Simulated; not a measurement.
# NaGdSe2 under changes of volume

One of the cells (26.032 Å³/atom); the others are scaled copies at fixed shape and fractional positions:

```xyz
4
Lattice="2.0854 1.2040 6.9123 -2.0854 1.2040 6.9123 0.0000 -2.4080 6.9123" Properties=species:S:1:pos:R:3 pbc="T T T"
Gd    0.0000    0.0000    0.0000
Se    0.0000    0.0000    5.2976
Se    0.0000    0.0000   15.4394
Na    0.0000    0.0000   10.3685
```

The cell comes from a database or a generator and needn't be the stable form of this composition.

```yaml
Program: an electronic-structure code
Functional: PBEsol
Potentials_or_basis: built-in PAW
Cutoff: "420 eV (not typed: the program's choice for these potentials)"
k_mesh: 8 × 8 × 8
Occupations: fermi-dirac, width 0.05 eV
Spin: collinear spin, ferromagnetic start
Starting_moments: "[7.0, 0.0, 0.0, 0.0] μB"
```

```tsv
volume (Å³/atom)	energy over the lowest point (meV/atom)	pressure (GPa)	gap on the mesh (eV)	largest force (eV/Å)
24.471	4.61	1.9	1.37	0.131
24.991	0.37	0.7	1.33	0.012
25.512	0.00	-0.4	1.30	0.099
26.032	3.10	-1.5	1.27	0.202
26.553	?	?	?	?
27.074	18.35	-3.2	1.19	0.387
27.594	29.90	-3.9	1.16	0.470
```

**Question.** What does the run at 26.553 Å³/atom give?

**Answer.** Energy over the lowest point 9.32 meV/atom; pressure -2.4 GPa; gap on the mesh 1.23 eV; largest force 0.298 eV/Å.

Worked out: A Birch-Murnaghan fit of order 3 (a polynomial in V^(-2/3)) to the other rows has its minimum at 25.30 Å³/atom with B0 = V·E''(V) = 54 GPa and B' = 4.2 at fixed shape and positions, which overstates the stiffness. It gives 9.32 meV/atom at 26.553 Å³/atom, against the run's 9.32, and -dE/dV = -2.4 GPa, against -2.4. A straight line through the other rows of the gap, of slope -1.75 eV per unit of ln V, gives 1.23 eV, against the run's 1.23.

Energies are extrapolated to zero smearing.

Caveats: spin-orbit coupling is left out, which moves the levels of the heavy elements; a cell with one magnetic atom can't hold antiferromagnetic order, which such compounds often take; without U or exact exchange the f levels are misplaced, which can shift volumes; the PAW data sets come from PBE, with cores solved anew for the run's functional, which leaves a small shift of forces and pressure.

A mesh can miss the band edges.

Run times: 7 timed runs behind this (PBEsol single point; inputs of 4 atoms) took 24 to 40 s of wall time each (median 28 s), on one thread of Intel Xeon at 2.3 GHz. Launch command: `dft run input.yaml --threads 1 --pin off --max-ram 3584MiB --backend cpu --events-out ev --progress --plain --runs-dir out`. The hosts were shared with other jobs. The program was a development build.
